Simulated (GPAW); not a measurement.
# GaN (F-43m) in GPAW: a series of runs, part 3 of 3

GPAW 26.7.0.

## Step 7: Relaxation of cell and atoms, PBEsol, target pressure 30 GPa, at which the enthalpy is minimised

run.py

```python
from ase import Atoms
from ase.filters import FrechetCellFilter
from ase.io import write
from ase.optimize import BFGS
from ase.units import GPa
from gpaw import GPAW, PW, setup_paths

setup_paths.insert(0, '.')

atoms = Atoms(['Ga', 'N'],
              cell=[[0.0, 2.2535006075, 2.2535006075],
                    [2.2535006075, 0.0, 2.2535006075],
                    [2.2535006075, 2.2535006075, 0.0]],
              scaled_positions=[[0.0, 0.0, 0.0],
                                [0.25, 0.25, 0.25]],
              pbc=True)

calc = GPAW(mode=PW(800),
            xc='PBEsol',
            kpts={'size': (10, 10, 10), 'gamma': True},
            occupations={'name': 'fermi-dirac', 'width': 0.05},
            nbands=11,
            convergence={'density': 1e-05, 'forces': 0.0001},
            maxiter=150,
            txt='gpaw.txt')
atoms.calc = calc
opt = BFGS(FrechetCellFilter(atoms, scalar_pressure=30 * GPa), trajectory='relax.traj', logfile='-')
done = opt.run(fmax=0.02, steps=60)
calc.write('gs.gpw')
write('result.traj', atoms)
print('Converged:', done)
print('Cell:', atoms.cell.cellpar().round(4))
print('Volume:', round(atoms.get_volume(), 4))
print(atoms.get_scaled_positions().round(5))
```

Potentials or basis: PAW data sets generated in the run's folder for this functional, pw.

On the command line:

```
gpaw-setup -f PBEsol Ga N
OMP_NUM_THREADS=1 python run.py
```

gpaw.txt:

```text
__  _  _
 | _ |_)|_||  |
 |__||  | ||/\| - 26.7.0

Input parameters:
  mode=PW(ecut=800.0),
  convergence={'density': 1e-05, 'forces': 0.0001},
  kpts=MonkhorstPack(size=(10, 10, 10), gamma=True),
  maxiter=150,
  nbands=11,
  occupations=Occupations(name='fermi-dirac', width=0.05),
  xc=XC(name='PBEsol')

Diagonalizing LCAO Hamiltonian
Converting LCAO to pw mode

           N
       Ga

Atoms  # Å, Bohr magnetons
|   | symbol |        x |        y |        z |    initial magnetic moments |
|---|--------|----------|----------|----------|-----------------------------|
| 0 |     Ga | 0.000000 | 0.000000 | 0.000000 | ( 0.0000,  0.0000,  0.0000) |
| 1 |      N | 1.126750 | 1.126750 | 1.126750 | ( 0.0000,  0.0000,  0.0000) |

Unit cell  # Å
| periodic |        x |        y |        z |  lengths |    angles |
|----------|----------|----------|----------|----------|-----------|
|      yes | 0.000000 | 2.253501 | 2.253501 | 3.186931 | 60.000000 |
|      yes | 2.253501 | 0.000000 | 2.253501 | 3.186931 | 60.000000 |
|      yes | 2.253501 | 2.253501 | 0.000000 | 3.186931 | 60.000000 |

Number of symmetries: 24
Symmetry operations  # r_c * U_cc + t_c -> r_c
|    | kind |            matrix            |
|----|------|------------------------------|
|  0 |  E   |  1, 0, 0,  0, 1, 0,  0, 0, 1 |
|  1 |  σ   |  1, 0, 0,  0, 0, 1,  0, 1, 0 |
|  2 |  σ   |  1, 0,-1,  0, 1,-1,  0, 0,-1 |
|  3 |  C3  |  1, 0,-1,  0, 0,-1,  0, 1,-1 |
|  4 |  C3  |  1,-1, 0,  0,-1, 1,  0,-1, 0 |
|  5 |  σ   |  1,-1, 0,  0,-1, 0,  0,-1, 1 |
|  6 |  σ   |  0, 1, 0,  1, 0, 0,  0, 0, 1 |
|  7 |  C3  |  0, 1, 0,  0, 0, 1,  1, 0, 0 |
|  8 |  C2  |  0, 1,-1,  1, 0,-1,  0, 0,-1 |
[... 200 lines left out ...]
Stress tensor  # eV/Ang^3
|         x |         y |         z |
|-----------|-----------|-----------|
| -0.041809 | -0.000000 | -0.000000 |
| -0.000000 | -0.041809 | -0.000000 |
| -0.000000 | -0.000000 | -0.041809 |

Forces  # eV/Ang
|        x |        y |        z |
|----------|----------|----------|
| -0.00000 | -0.00000 | -0.00000 |  # Ga   0
|  0.00000 |  0.00000 |  0.00000 |  # N    1

Interpolating wave functions to new cell

[... 240 lines left out ...]

Interpolating wave functions to new cell

           N
       Ga

Atoms  # Å, Bohr magnetons
|   | symbol |        x |        y |         z |    initial magnetic moments |
|---|--------|----------|----------|-----------|-----------------------------|
| 0 |     Ga | 0.000000 | 0.000000 | -0.000000 | ( 0.0000,  0.0000,  0.0000) |
| 1 |      N | 1.094217 | 1.094217 |  1.094217 | ( 0.0000,  0.0000,  0.0000) |

Unit cell  # Å
| periodic |        x |        y |         z |  lengths |    angles |
|----------|----------|----------|-----------|----------|-----------|
|      yes | 0.000000 | 2.188434 |  2.188434 | 3.094914 | 60.000000 |
|      yes | 2.188434 | 0.000000 |  2.188434 | 3.094914 | 60.000000 |
|      yes | 2.188434 | 2.188434 | -0.000000 | 3.094914 | 60.000000 |

Number of symmetries: 24
Symmetry operations  # r_c * U_cc + t_c -> r_c
|    | kind |            matrix            |
|----|------|------------------------------|
|  0 |  E   |  1, 0, 0,  0, 1, 0,  0, 0, 1 |
|  1 |  σ   |  1, 0, 0,  0, 0, 1,  0, 1, 0 |
|  2 |  σ   |  1, 0,-1,  0, 1,-1,  0, 0,-1 |
|  3 |  C3  |  1, 0,-1,  0, 0,-1,  0, 1,-1 |
|  4 |  C3  |  1,-1, 0,  0,-1, 1,  0,-1, 0 |
|  5 |  σ   |  1,-1, 0,  0,-1, 0,  0,-1, 1 |
|  6 |  σ   |  0, 1, 0,  1, 0, 0,  0, 0, 1 |
|  7 |  C3  |  0, 1, 0,  0, 0, 1,  1, 0, 0 |
|  8 |  C2  |  0, 1,-1,  1, 0,-1,  0, 0,-1 |
[... 200 lines left out ...]
Stress tensor  # eV/Ang^3
|         x |         y |         z |
|-----------|-----------|-----------|
| -0.196506 | -0.000000 | -0.000000 |
| -0.000000 | -0.196506 | -0.000000 |
| -0.000000 | -0.000000 | -0.196506 |

Forces  # eV/Ang
|        x |        y |       z |
|----------|----------|---------|
| -0.00000 | -0.00000 | 0.00000 |  # Ga   0
| -0.00000 | -0.00000 | 0.00000 |  # N    1

Interpolating wave functions to new cell

           N
       Ga

Atoms  # Å, Bohr magnetons
|   | symbol |        x |        y |         z |    initial magnetic moments |
|---|--------|----------|----------|-----------|-----------------------------|
| 0 |     Ga | 0.000000 | 0.000000 | -0.000000 | ( 0.0000,  0.0000,  0.0000) |
| 1 |      N | 1.095921 | 1.095921 |  1.095921 | ( 0.0000,  0.0000,  0.0000) |

Unit cell  # Å
| periodic |        x |         y |        z |  lengths |    angles |
|----------|----------|-----------|----------|----------|-----------|
|      yes | 0.000000 |  2.191842 | 2.191842 | 3.099733 | 60.000000 |
|      yes | 2.191842 | -0.000000 | 2.191842 | 3.099733 | 60.000000 |
|      yes | 2.191842 |  2.191842 | 0.000000 | 3.099733 | 60.000000 |

Number of symmetries: 24
Symmetry operations  # r_c * U_cc + t_c -> r_c
|    | kind |            matrix            |
|----|------|------------------------------|
|  0 |  E   |  1, 0, 0,  0, 1, 0,  0, 0, 1 |
|  1 |  σ   |  1, 0, 0,  0, 0, 1,  0, 1, 0 |
|  2 |  σ   |  1, 0,-1,  0, 1,-1,  0, 0,-1 |
|  3 |  C3  |  1, 0,-1,  0, 0,-1,  0, 1,-1 |
|  4 |  C3  |  1,-1, 0,  0,-1, 1,  0,-1, 0 |
|  5 |  σ   |  1,-1, 0,  0,-1, 0,  0,-1, 1 |
|  6 |  σ   |  0, 1, 0,  1, 0, 0,  0, 0, 1 |
|  7 |  C3  |  0, 1, 0,  0, 0, 1,  1, 0, 0 |
|  8 |  C2  |  0, 1,-1,  1, 0,-1,  0, 0,-1 |
[... 199 lines left out ...]
Stress tensor  # eV/Ang^3
|         x |         y |         z |
|-----------|-----------|-----------|
| -0.186771 | -0.000000 | -0.000000 |
| -0.000000 | -0.186771 |  0.000000 |
| -0.000000 |  0.000000 | -0.186771 |

Forces  # eV/Ang
|        x |        y |        z |
|----------|----------|----------|
|  0.00000 |  0.00000 |  0.00000 |  # Ga   0
| -0.00000 | -0.00000 | -0.00000 |  # N    1

# Writing to gs.gpw (mode='')
```

stdout:

```text
Step          Energy          fmax
BFGS:    0       -8.732043        1.664355
BFGS:    1       -8.823914        0.989020
BFGS:    2       -8.866745        0.097057
BFGS:    3       -8.867572        0.004990
Converged: True
Cell: [ 3.0997  3.0997  3.0997 60.     60.     60.    ]
Volume: 21.06
[[0.   0.   0.  ]
 [0.25 0.25 0.25]]
```

Wall time 2.1 min (1 thread of Intel Xeon at 2.50GHz (Skylake/Cascade Lake), shared host); peak memory 0.2 GiB.

What came out:

| Property | Result |
| --- | --- |
| Free energy | -12.8110 eV |
| Relaxed volume | 10.53 Å³/atom |
| Relaxed cell | a = 3.100 Å, b = 3.100 Å, c = 3.100 Å, α = 60.00°, β = 60.00°, γ = 60.00° |
| Space group after relaxing (to 0.05 Å) | F-43m (No. 216) |
| Energy change on relaxing (the enthalpy is what falls) | +103.4 meV/atom |
| Ionic steps | 4 |
| Pressure after relaxing | 29.9 GPa |
| Band gap on the k mesh | 2.35 eV, direct |

The path:
```csv
step,energy change (eV),largest force (eV/Å),pressure (GPa),volume (Å³)
1,0.0000,0.0000,6.70,22.89
2,0.0583,0.0000,15.65,22.09
3,0.2259,0.0000,31.48,20.96
4,0.2067,0.0000,29.92,21.06
```

Final structure:
```
CELL_PARAMETERS angstrom
0.00000 2.19184 2.19184
2.19184 0.00000 2.19184
2.19184 2.19184 0.00000
ATOMIC_POSITIONS crystal
Ga 0.00000 0.00000 0.00000
N 0.25000 0.25000 0.25000
```

Caveat: the data sets keep Ga 3d, Li 1s and Be 1s frozen, and some such compounds lay over 1.5 % in volume off other programs; the real-space grid changes only in steps as the cell moves.

## Step 8: The runs side by side

| cell | target pressure | gap on the mesh (eV) | pressure (GPa) |
| --- | --- | --- | --- |
| relaxed | - | 1.59 | 0.2 |
| relaxed to 2 GPa | 2 GPa | 1.65 | 2.1 |
| relaxed to 5 GPa | 5 GPa | 1.74 | 5.0 |
| relaxed to 10 GPa | 10 GPa | 1.89 | 10.0 |
| relaxed to 20 GPa | 20 GPa | 2.13 | 20.0 |
| relaxed to 30 GPa | 30 GPa | 2.35 | 29.9 |

Alike in all rows: task relaxation of cell and atoms; level PBEsol; potentials or basis PAW data sets generated in the run's folder for this functional, pw; no spin polarisation; k mesh 10 × 10 × 10; cutoff (eV) 800; smearing fermi-dirac 0.05 eV.

Caveats: the data sets keep Ga 3d, Li 1s and Be 1s frozen, and some such compounds lay over 1.5 % in volume off other programs; the real-space grid changes only in steps as the cell moves.

Absolute energies hang on the potentials; compare differences alone.
